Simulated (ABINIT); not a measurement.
BeSe:

```
CELL_PARAMETERS angstrom
0.00000 2.53500 2.53500
2.53500 0.00000 2.53500
2.53500 2.53500 0.00000
ATOMIC_POSITIONS crystal
Se 0.75000 0.75000 0.75000
Be 0.00000 0.00000 0.00000
```

Base run:

| Property | Result |
| --- | --- |
| Program | ABINIT 10.8.3 (patched build) |
| Functional | PW91 |
| Potentials or basis | JTH PAW PBE v2.0 |
| Cutoff | 626 eV |
| k mesh | 9 × 9 × 9 |
| Occupations | fermi-dirac, width 0.05 eV |
| Spin | no spin polarisation |

Its results: band gap on the k mesh 2.63 eV, indirect (least direct gap 4.70 eV); pressure 5.2 GPa.

Task: The run is repeated on the same cell with these changes: functional from PW91 to WC. What comes out?

Result: Band gap on the k mesh 2.46 eV, indirect (least direct gap 4.53 eV); pressure 3.1 GPa.

WC binds more tightly than PW91, so the same cell stands under less pressure.

Caveats: the PAW data sets were made with another functional, which shifts forces and pressure a little; an odd mesh through Γ misses points on the zone boundary, where band edges often lie.

Wall times with 2 atoms in the input: WC single point, 13 s; PW91 single point, 17 s. They ran on one thread of Arm Neoverse V1. Launch command: `abinit run.abi > log 2>&1`. This isn't a like-for-like benchmark. The hosts were shared, so the times are rough.
